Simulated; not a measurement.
# Bi2O3: a line through an energy map, part 3 of 3

Aim: follow the energy of Bi₂O₃ (P-3m1, No. 164; 5 atoms in the cell) along one coordinate, volume per atom, with the other held at c/a of the conventional cell = 1.493.

DFT PBE, scalar-relativistic, plane waves, PAW. Earlier steps stand in the parts before.

### 6 The run at (15.80 Å³, 1.493)

Input file input.yaml:

```yaml
crystal:
  lattice:
    - [3.9387832281, 0.0, 0.0]
    - [-1.969391614, 3.4110863356, 0.0]
    - [0.0, 0.0, 5.8806033596]
  atoms:
    - { symbol: Bi, position: [0.6666666667, 0.3333333333, 0.7552216642] }
    - { symbol: Bi, position: [0.3333333333, 0.6666666667, 0.2447783358] }
    - { symbol: O, position: [0.6666666667, 0.3333333333, 0.3686653869] }
    - { symbol: O, position: [0.3333333333, 0.6666666667, 0.6313346131] }
    - { symbol: O, position: [0.0, 0.0, 0.0] }
basis:
  ecutwfc: 520.0
kpoints:
  mp_grid: { grid: [9, 9, 6] }
hamiltonian:
  xc: pbe
scf:
  occupations: { method: gaussian, width: 0.05 }
output:
  forces: true
  stress: true
  eigenvalues: true
relax:
  adjacent_minimum: "off"
  f_tol: 0.01
  max_steps: 30
```

Run with:

```sh
dft run input.yaml --threads 1 --pin off --max-ram 2048MiB --backend cpu --events-out ev --progress --plain --runs-dir out
```

The log of the run, cut to the lines that bear on the results:

```text
Warning: output.stress: scf.convergence.dr2_threshold = 1e-7 eV (the SCF's general default) is looser than the 5e-10 eV advised for a printed stress (1e-10 eV for each atom of the cell: 5). What an SCF threshold leaves in a stress goes as its square root, and in the free energy as the [...]
Warning: RAYON_NUM_THREADS=1 ignored (pool sized by the plan → 1); use --threads N
[...]
Pseudopotentials: kind: paw
Pseudopotential: Bi, paw, valence charge 15, recommended cutoff 420 eV (normal), Bi.paw
Pseudopotential: O, paw, valence charge 6, recommended cutoff 420 eV (normal), O.paw
[...]
--- Band table (eV; the first three rows and the last of 62) ---
[...]
--- Relaxed structure (4 steps of the walk, 3 accepted, 0 SCFs on fresh bases) ---
  F+E_penalty+E_count = -26493.56001279 eV   max|allowed force component| = 5.000e-4 eV/Å
  atoms:
    - { symbol: Bi, position: [0.6666666666666666, 0.33333333333333337, 0.7566082369805011] }
    - { symbol: Bi, position: [0.33333333333333337, 0.6666666666666667, 0.24339176301949883] }
    - { symbol: O, position: [0.6666666666666666, 0.33333333333333337, 0.36565688195983265] }
    - { symbol: O, position: [0.33333333333333337, 0.6666666666666667, 0.6343431180401673] }
    - { symbol: O, position: [2.9647546950503877e-35, 3.199450833137172e-35, 2.949907296748549e-20] }
```

Wall time 37 s (1 thread of Arm Neoverse V2, shared host); peak memory 0.44 GiB.

Relaxation path:

```csv
step,E - E(step 1) (eV/cell),largest force component (eV/Å)
1,0.0000,0.1734
2,-0.0040,0.0579
3,-0.0037,0.0710
4,-0.0043,0.0005
```

Step 1 is the start. Step 3 was tried and not accepted.

On the map this point reads 3.4 meV/atom.

### 7 Point (16.43 Å³, 1.493)

input.yaml: that of step 6 with these lines changed.

```diff
@@ -2,5 +2,5 @@
   lattice:
-    - [3.9387832281, 0.0, 0.0]
-    - [-1.969391614, 3.4110863356, 0.0]
-    - [0.0, 0.0, 5.8806033596]
+    - [3.9906252779, 0.0, 0.0]
+    - [-1.9953126389, 3.4559828676, 0.0]
+    - [0.0, 0.0, 5.9580035399]
   atoms:
```

Run with:

```sh
dft run input.yaml --threads 1 --pin off --max-ram 2048MiB --backend cpu --events-out ev --progress --plain --runs-dir out
```

The log of the run, cut to the lines that bear on the results:

```text
Warning: output.stress: scf.convergence.dr2_threshold = 1e-7 eV (the SCF's general default) is looser than the 5e-10 eV advised for a printed stress (1e-10 eV for each atom of the cell: 5). What an SCF threshold leaves in a stress goes as its square root, and in the free energy as the [...]
Warning: RAYON_NUM_THREADS=1 ignored (pool sized by the plan → 1); use --threads N
[...]
[... 3 set-up lines as earlier in the session ...]
[...]
--- Band table (eV; the first three rows and the last of 62) ---
[...]
--- Relaxed structure (5 steps of the walk, 4 accepted, 0 SCFs on fresh bases) ---
  F+E_penalty+E_count = -26493.50862491 eV   max|allowed force component| = 6.285e-5 eV/Å
  atoms:
    - { symbol: Bi, position: [0.6666666666666665, 0.3333333333333333, 0.7537512671798858] }
    - { symbol: Bi, position: [0.3333333333333333, 0.6666666666666667, 0.24624873282011395] }
    - { symbol: O, position: [0.6666666666666665, 0.3333333333333333, 0.3665201219656751] }
    - { symbol: O, position: [0.3333333333333333, 0.6666666666666667, 0.6334798780343249] }
    - { symbol: O, position: [3.3916617982991086e-35, 3.7267709350650297e-35, -1.0918444393912213e-20] }
```

Run time: 47 s. Hardware: 1 thread of Arm Neoverse V2, shared host; peak memory 0.45 GiB.

The steps of the relaxation:

| step | E - E(step 1) (eV/cell) | largest force component (eV/Å) |
| --- | --- | --- |
| 1 | 0.0000 | 0.1626 |
| 2 | 0.0130 | 0.4801 |
| 3 | -0.0028 | 0.0223 |
| 4 | -0.0029 | 0.0136 |
| 5 | -0.0029 | 0.0001 |

Step 1 is the start. Step 2 was tried and not accepted.

Energy on the map's scale: 13.7 meV/atom.

### 8 Changed: chi_scale 0.3

Input file input.yaml:

```yaml
crystal:
  lattice:
    - [3.9906252779, 0.0, 0.0]
    - [-1.9953126389, 3.4559828676, 0.0]
    - [0.0, 0.0, 5.9580035399]
  atoms:
    - { symbol: Bi, position: [0.6666666667, 0.3333333333, 0.7537512672] }
    - { symbol: Bi, position: [0.3333333333, 0.6666666667, 0.2462487328] }
    - { symbol: O, position: [0.6666666667, 0.3333333333, 0.366520122] }
    - { symbol: O, position: [0.3333333333, 0.6666666667, 0.633479878] }
    - { symbol: O, position: [0.0, 0.0, 0.0] }
basis:
  ecutwfc: 520.0
kpoints:
  mp_grid: { grid: [9, 9, 6] }
hamiltonian:
  xc: pbe
scf:
  occupations: { method: gaussian, width: 0.05 }
  initial_density: { chi_scale: 0.3 }
output:
  forces: true
  eigenvalues: true
  stress: true
```

Run with:

```sh
dft run input.yaml --threads 1 --pin off --max-ram 2048MiB --backend cpu --events-out ev --progress --plain --runs-dir out
```

The log of the run, cut to the lines that bear on the results:

```text
Warning: RAYON_NUM_THREADS=1 ignored (pool sized by the plan → 1); use --threads N
[...]
[... 4 set-up lines as earlier in the session ...]
[...]
Crystal: 5 atoms, lattice volume = 82.170 Å³
[...]
  atom   2  Bi    -0.00000000     0.00000000    -0.00043047
  atom   3  O      0.00000000    -0.00000000     0.00002495
  atom   4  O     -0.00000000     0.00000000    -0.00002495
  atom   5  O      0.00000000    -0.00000000     0.00000000
[...]
--- Stress (GPa, compression-positive) ---
       -5.574709      -0.000000       0.000000
       -0.000000      -5.574709       0.000000
        0.000000       0.000000      -2.438719
  P = ⅓ Tr σ = -4.5294 GPa (-45.294 kbar)
--- Band table (eV; the first three rows and the last of 62) ---
[... band rows left out ...]
[...]
```

Run time: 13 s. Hardware: 1 thread of Arm Neoverse V2, shared host; peak memory 0.42 GiB.

```csv
run,ending,energy change,pressure (GPa),gap (eV),force (eV/Å),cycles,time
step 7,converged,0,-4.5,1.20,0.00,-,47 s
variant,converged,0.0 meV/atom,-4.5,1.20,0.00,10,13 s
```

The changed start doesn't alter the result here (within 0.5 meV/atom).

### 9 Grid point (17.07 Å³, 1.493)

input.yaml: that of step 7 with these lines changed.

```diff
@@ -2,5 +2,5 @@
   lattice:
-    - [3.9906252779, 0.0, 0.0]
-    - [-1.9953126389, 3.4559828676, 0.0]
-    - [0.0, 0.0, 5.9580035399]
+    - [4.0411388133, 0.0, 0.0]
+    - [-2.0205694066, 3.4997288726, 0.0]
+    - [0.0, 0.0, 6.0334202483]
   atoms:
```

Run with:

```sh
dft run input.yaml --threads 1 --pin off --max-ram 2048MiB --backend cpu --events-out ev --progress --plain --runs-dir out
```

The log of the run, cut to the lines that bear on the results:

```text
Warning: output.stress: scf.convergence.dr2_threshold = 1e-7 eV (the SCF's general default) is looser than the 5e-10 eV advised for a printed stress (1e-10 eV for each atom of the cell: 5). What an SCF threshold leaves in a stress goes as its square root, and in the free energy as the [...]
Warning: RAYON_NUM_THREADS=1 ignored (pool sized by the plan → 1); use --threads N
[...]
[... 3 set-up lines as earlier in the session ...]
[...]
  P = ⅓ Tr σ = -7.6783 GPa (-76.783 kbar)
--- Band table (eV; the first three rows and the last of 62) ---
[...]
--- Relaxed structure (5 steps of the walk, 4 accepted, 0 SCFs on fresh bases) ---
  F+E_penalty+E_count = -26493.38695468 eV   max|allowed force component| = 4.186e-4 eV/Å
  atoms:
    - { symbol: Bi, position: [0.6666666666666667, 0.3333333333333333, 0.7508326113710765] }
    - { symbol: Bi, position: [0.3333333333333333, 0.6666666666666666, 0.24916738862892363] }
    - { symbol: O, position: [0.6666666666666667, 0.3333333333333333, 0.36765836729706697] }
    - { symbol: O, position: [0.3333333333333333, 0.6666666666666666, 0.6323416327029331] }
    - { symbol: O, position: [2.0142682797490485e-36, -5.50308328016274e-36, 0.0] }
```

It took 49 s on 1 thread of Arm Neoverse V2, shared host; peak memory 0.46 GiB.

The steps of the relaxation:

```csv
step,E - E(step 1) (eV/cell),largest force component (eV/Å)
1,0.0000,0.4425
2,0.0720,1.0639
3,-0.0118,0.0522
4,-0.0121,0.0205
5,-0.0122,0.0004
```

Step 1 is the start. Step 2 was tried and not accepted.

On the map this point reads 38.1 meV/atom.

### 10 The line in numbers

The summary covers parts 1 to 3.

| volume per atom (Å³) | step | energy (meV/atom) | slope (meV/atom per Å³) | pressure (GPa) | band gap on the k-mesh (eV) |
| --- | --- | --- | --- | --- | --- |
| 14.54 | 3 | 41.0 | −68 | 10.9 | 1.207 |
| 15.17 | 5 | 11.0 | −28 | 4.5 | 1.209 |
| 15.80 | 6 | 3.4 | 3 | −0.5 | 1.206 |
| 16.43 | 7 | 13.7 | 28 | −4.5 | 1.195 |
| 17.07 | 9 | 38.1 | 48 | −7.7 | 1.178 |

Energies count from the relaxed crystal. Slopes come from the forces (and the stress, where the cell changes), not from differences of energies.

```csv
run,outcome
"step 4, run with occupations.method methfessel_paxton, scf.algorithm density_mixing (against step 3)",0.0 meV/atom
"step 8, run with chi_scale 0.3 (against step 7)",0.0 meV/atom
```

What this shows: The lowest point of the line is at 15.80 Å³, 3.4 meV/atom from the zero. A fit to energies and slopes at the lowest point and its two neighbours puts the minimum at 15.729 Å³, with a curvature of about 46 meV/atom per (Å³)². V·d²E/dV² there is about 120 GPa, a bulk modulus under this line's constraint. The highest point computed, at 14.54 Å³, lies 37.6 meV/atom above the lowest. This is one cut through a surface in two coordinates; the map's lowest point lies off it. Spin-orbit coupling is left out, which matters for the bands of Bi.

The gaps are Kohn-Sham values of a semilocal functional, not quasiparticle or optical gaps. Such gaps usually fall short of the measured ones; spin-orbit coupling, left out here, narrows gaps with Bi, so the two errors partly cancel.
